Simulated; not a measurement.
# BaSi2: what symmetry allows forces and stress to be

```
CELL_PARAMETERS angstrom
4.21491 0.00000 0.00000
-2.10745 3.65022 0.00000
0.00000 0.00000 5.63109
ATOMIC_POSITIONS crystal
Ba 0.00000 0.00000 0.00028
Si 0.33333 0.66667 0.42497
Si 0.66667 0.33333 0.57475
```

Level of theory: DFT PBE, scalar-relativistic, plane waves, PAW.

Cutoff 420 eV; k points 12×12×8 on the computed 3-atom cell (Γ-centred); Gaussian smearing, width 0.10 eV; no spin polarisation.

This distorted cell has space group P3m1, with 6 operations.

**Question.** Without a calculation: in which directions can each atom feel a force?

**Answer.** A force must be left unchanged by every operation that keeps its atom in place, so it lies in the space that those operations leave fixed. Atoms that the group maps onto each other feel forces of one size.
```json
{"atom": "Ba1", "site symmetry": "3m.", "operations at the site": "6", "equivalent to atom": "1", "allowed force (Cartesian)": "along (0.00, 0.00, 1.00)"}
{"atom": "Si2", "site symmetry": "3m.", "operations at the site": "6", "equivalent to atom": "2", "allowed force (Cartesian)": "along (0.00, 0.00, 1.00)"}
{"atom": "Si3", "site symmetry": "3m.", "operations at the site": "6", "equivalent to atom": "3", "allowed force (Cartesian)": "along (0.00, 0.00, 1.00)"}
```

That leaves 3 independent force components of 9, tied by 1 condition that the forces sum to zero, so 2 remain. A relaxation in this cell that keeps the symmetry moves the atoms in these directions alone.

**Question.** And the stress tensor?

**Answer.** It must be invariant under the point group, which leaves 2 independent components: yz, xz, xy vanish; xx = yy.

**Question.** Do the computed values obey this?

**Answer.** Yes. Forces (eV/Å):
```
Ba1  0.000  0.000 -0.004
Si2  0.000  0.000  0.189
Si3  0.000  0.000 -0.184
```

Stress (GPa, compression positive, xx yy zz yz xz xy): -4.65 -4.65 -4.43 0.00 0.00 0.00. The program imposes the same operations on density, forces and stress, so this confirms the analysis and is no independent test of the calculation.

Timing: the PBE single point behind this (3 atoms in its input) took 16 s of wall time on one thread (processor not recorded). The program was a development build.
